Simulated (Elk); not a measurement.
Momentum density of CaS (Fm-3m)

```
Ca S
1.0
     0.00000    2.84300    2.84300
     2.84300    0.00000    2.84300
     2.84300    2.84300    0.00000
Ca S
1 1
Direct
  0.00000 0.00000 0.00000
  0.50000 0.50000 0.50000
```

Conventional cell: a = 5.686 Å, b = 5.686 Å, c = 5.686 Å, α = 90.00°, β = 90.00°, γ = 90.00°. Around Ca (atom 1) lie 6 S at 2.84 Å. S (atom 2) has 6 Ca at 2.84 Å as nearest neighbours.

Level of theory, where no other is named: LDA, all-electron APW+lo in Elk 11.2.3 with local patches, scalar-relativistic. k mesh 8×8×8, Fermi-Dirac smearing of 0.027 eV, RKmax 7.5. Cell and positions are as listed in the database, not relaxed. This phase needn't be the one found at ambient conditions.

The momentum density of the 16 electrons in bands (cores left out) is summed up to 8 bohr⁻¹ and integrated over planes: J(p) = ∬ ρ(p) d²p⊥, in electrons a cell per bohr⁻¹, impulse approximation, no correlation correction.

(1) What are the directional profiles (Cartesian directions)?

(2) How many electrons have |p| along the first direction under 4 bohr⁻¹, and how large is the anisotropy?

Results:

(1) 

| p (bohr⁻¹) | J[100] | J[110] | J[111] |
| --- | --- | --- | --- |
| 0.00 | 7.910 | 7.832 | 7.797 |
| 0.25 | 7.611 | 7.556 | 7.556 |
| 0.50 | 6.418 | 6.427 | 6.543 |
| 0.75 | 4.490 | 4.801 | 4.681 |
| 1.00 | 3.161 | 2.885 | 2.887 |
| 1.25 | 1.813 | 1.767 | 1.789 |
| 1.50 | 1.059 | 1.143 | 1.154 |
| 1.75 | 0.697 | 0.747 | 0.739 |
| 2.00 | 0.498 | 0.486 | 0.482 |
| 2.25 | 0.352 | 0.322 | 0.326 |
| 2.50 | 0.224 | 0.228 | 0.227 |
| 2.75 | 0.168 | 0.169 | 0.167 |
| 3.00 | 0.130 | 0.130 | 0.130 |
| 3.25 | 0.107 | 0.107 | 0.106 |
| 3.50 | 0.090 | 0.089 | 0.089 |
| 3.75 | 0.076 | 0.077 | 0.077 |
| 4.00 | 0.066 | 0.068 | 0.067 |

(2) Twice the area under J[100] is 15.44 (the cutoff trims the planes, and the coarse grid in p adds an error of a per cent or so) of 16; the rest lies at higher momentum, in the tails that orthogonality to the cores and any tightly bound shells give, or beyond the cutoff. Against J[100], the largest difference is J[110] − J[100] near p = 0.75, 0.311, or 3.9 % of J(0).

Caveats: an audit marked the listed cell as up to 0.3 per cent off later refinements; this read-out of Elk was held against a second program or published values on a few crystals only.

A run of the Elk calculation behind this (2 atoms in its input, one SCF iteration) took 65 s of wall time on one thread of Intel Xeon Platinum 8488C (Sapphire Rapids). The command was `OMP_NUM_THREADS=1 elk`. The host was shared with other jobs.
